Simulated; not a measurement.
# YRhO3 — field gradients at the nuclei

The cell is a computed structure from the Materials Project (it need not be an observed phase).

```cif
data_YRhO3
_symmetry_space_group_name_H-M 'Pnma'
_symmetry_Int_Tables_number 62
_cell_length_a 5.7587
_cell_length_b 7.5805
_cell_length_c 5.2268
_cell_angle_alpha 90.000
_cell_angle_beta 90.000
_cell_angle_gamma 90.000
loop_
_atom_site_label
_atom_site_type_symbol
_atom_site_symmetry_multiplicity
_atom_site_Wyckoff_symbol
_atom_site_fract_x
_atom_site_fract_y
_atom_site_fract_z
Y Y 4 c 0.4163 0.2500 0.0297
Rh Rh 4 a 0.0000 0.0000 0.0000
O9 O 8 d 0.1904 0.0613 0.3234
O17 O 4 c 0.5515 0.2500 0.6322
```

One atom of each set is listed.

Method: Kohn–Sham DFT, PBE, plane waves and PAW, scalar-relativistic, 420 eV cutoff, Γ-centred 4×3×5 k-points, Fermi–Dirac smearing 0.02 eV.

C_Q = eQV_zz/h, which is 24.18 MHz for Q = 1 b and V_zz = 10²¹ V/m²; η = (V_xx − V_yy)/V_zz. ν_Q = 3|C_Q|/[2I(2I − 1)].

17O: I = 5/2, Q = -25.58 mb. Quadrupole moments are those of Pyykkö's year-2017 table.

```tsv
site	atoms	first shell	C_Q (MHz)	η	ν_Q (MHz)
O9	8	2 Rh at 2.06–2.07 Å, 3 Y at 2.26–2.67 Å	-6.78	0.35	1.02
O17	4	2 Rh at 2.04 Å, 2 Y at 2.22–2.26 Å; also 1 Y at 3.24 Å	-6.13	0.68	0.920
```

Y, Rh have no stable isotope with a ground-state quadrupole moment in the table, so these sites are left out.

Without spin–orbit coupling (the program notes it for Rh and Y) the gradients can shift by some per cent, and by up to a factor of two, as the program warns.

Timing: the run behind this (20 atoms in its input) took 20 s of wall time on one thread of Intel Xeon 6975P-C (Granite Rapids). Command: `dft run input.yaml --threads 1 --pin off --max-ram 2560MiB --backend cpu --events-out ev --progress --plain --runs-dir out`. The host was shared with other jobs. The program was a development build.
